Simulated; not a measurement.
Write the native input for the program that does the following.

```yaml
Task: relaxation of cell and atoms
Functional: r2SCAN
Potentials_or_basis: built-in PAW
Cutoff: "500 eV (not typed: the program's choice for these potentials)"
k_mesh: 7 × 7 × 7
Occupations: fermi-dirac, width 0.05 eV
Spin: no spin polarisation
Hubbard_terms: Ta d U = 8 eV
Hubbard_projectors: ortho-atomic (the default)
Double_counting: fll (the default)
```

Crystal: Ta2O5.

```
Ta O
1.0
    -2.65173    2.65173    4.79352
     2.65173   -2.65173    4.79352
     2.65173    2.65173   -4.79352
Ta O
2 5
Cartesian
  0.0000 0.0000 7.6880
  0.0000 0.0000 1.8991
  1.3259 1.3259 2.3968
  1.3259 1.3259 -2.3968
  1.3259 -1.3259 2.3968
  -1.3259 1.3259 2.3968
  0.0000 0.0000 0.0000
```

The cell comes from a database or a generator and needn't be the stable form of this composition.

These files were run (other wordings do the same):

input.yaml

```yaml
crystal:
  lattice:
    - [-2.651726, 2.651726, 4.793525]
    - [2.651726, -2.651726, 4.793525]
    - [2.651726, 2.651726, -4.793525]
  atoms:
    - { symbol: Ta, position: [0.801911, 0.801911, 0.0] }
    - { symbol: Ta, position: [0.198089, 0.198089, 0.0] }
    - { symbol: O, position: [0.5, 0.5, 0.5] }
    - { symbol: O, position: [0.0, 0.0, 0.5] }
    - { symbol: O, position: [0.0, 0.5, 0.0] }
    - { symbol: O, position: [0.5, 0.0, 0.0] }
    - { symbol: O, position: [0.0, 0.0, 0.0] }
hamiltonian:
  xc: r2scan
  pseudopotentials: { kind: paw }
  hubbard: { sites: [{ species: Ta, l: d, u_eff: 8.0 }] }
kpoints:
  mp_grid: { grid: [7, 7, 7] }
scf:
  occupations: { method: fermi_dirac, width: 0.05 }
output:
  forces: true
  stress: true
  eigenvalues: true
relax:
  f_tol: 0.01
  max_steps: 40
  cell: { stress_tol: 0.05 }
```

Potentials or basis: built-in PAW.

The run is started by

```console
$ dft run input.yaml --threads 4 --pin off --max-ram 11264MiB --backend cpu --events-out ev --progress --plain --runs-dir out
```

Results of the run:

```yaml
Relaxed_volume: 19.12 Å³/atom
Relaxed_cell: a = 6.070 Å, b = 6.070 Å, c = 6.070 Å, α = 128.31°, β = 128.31°, γ = 76.12°
Space_group_after_relaxing_to_0.05_Å: I4/mmm (No. 139)
Energy_gained_by_relaxing: 0.7 meV/atom
Ionic_steps: 4
Pressure_after_relaxing: 0.0 GPa
Band_gap_on_the_k_mesh: 3.03 eV, direct
```

Caveat: odd divisions of the mesh miss points on the zone boundary, where band edges often lie, so the gap on the mesh can be too wide; the plane-wave basis is chosen anew once the cell has moved, so the energies of steps on either side of that aren't comparable; spin-orbit coupling is left out, which moves the levels of the heavy elements; the PAW data sets come from PBE, with cores solved anew for the run's functional, which leaves a small shift of forces and pressure.

Wall time 30 s on 4 threads of Arm Neoverse V1, with other jobs on the host, peak memory 1.1 GiB.
